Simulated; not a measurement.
# Straining GaSb

Method: DFT PBE, scalar-relativistic, plane waves, PAW. Settings: 420 eV cutoff, 12×12×8 k-mesh, Gaussian smearing of 0.10 eV, no spin polarisation.

The relaxed crystal:

```yaml
crystal:
  lattice:
    - [4.37980, 0.00000, 0.00000]
    - [-2.18990, 3.79302, 0.00000]
    - [0.00000, 0.00000, 7.21620]
  atoms:
    - { symbol: Ga, position: [0.66667, 0.33333, 0.50035] }
    - { symbol: Ga, position: [0.33333, 0.66667, 0.00035] }
    - { symbol: Sb, position: [0.66667, 0.33333, 0.87455] }
    - { symbol: Sb, position: [0.33333, 0.66667, 0.37455] }
```

Deformation: c alone is stretched, the rest of the cell is held and the atoms relax, all within the symmetry that the strain leaves. Energies are extrapolated to zero smearing.

```tsv
strain (%)	ΔE (meV/atom)	a (Å)	b (Å)	c (Å)
-3.0	9.1	4.380	4.380	7.000
-2.0	4.0	4.380	4.380	7.072
-1.0	1.0	4.380	4.380	7.144
+0.0	0.0	4.380	4.380	7.216
+1.0	0.9	4.380	4.380	7.288
+2.0	3.5	4.380	4.380	7.361
```

(1) What stiffness (1/V) d²E/dε² at zero strain does a cubic fit over all points give?

## Answers

(1) A cubic fit gives (1/V) d²E/dε² = 101 GPa at zero strain (the elastic constant along c at held a and b).

This wurtzite form isn't the usual stable structure of the compound.

Wall times with 4 atoms in the input, where recorded: PBE single point, 40 s; PBE relaxation (5 runs), 2.2 to 3.7 min each. They ran on one thread of Arm Neoverse V2. Each time covers all that its run computed. The hosts were shared, so the times are rough. The program was a development build.
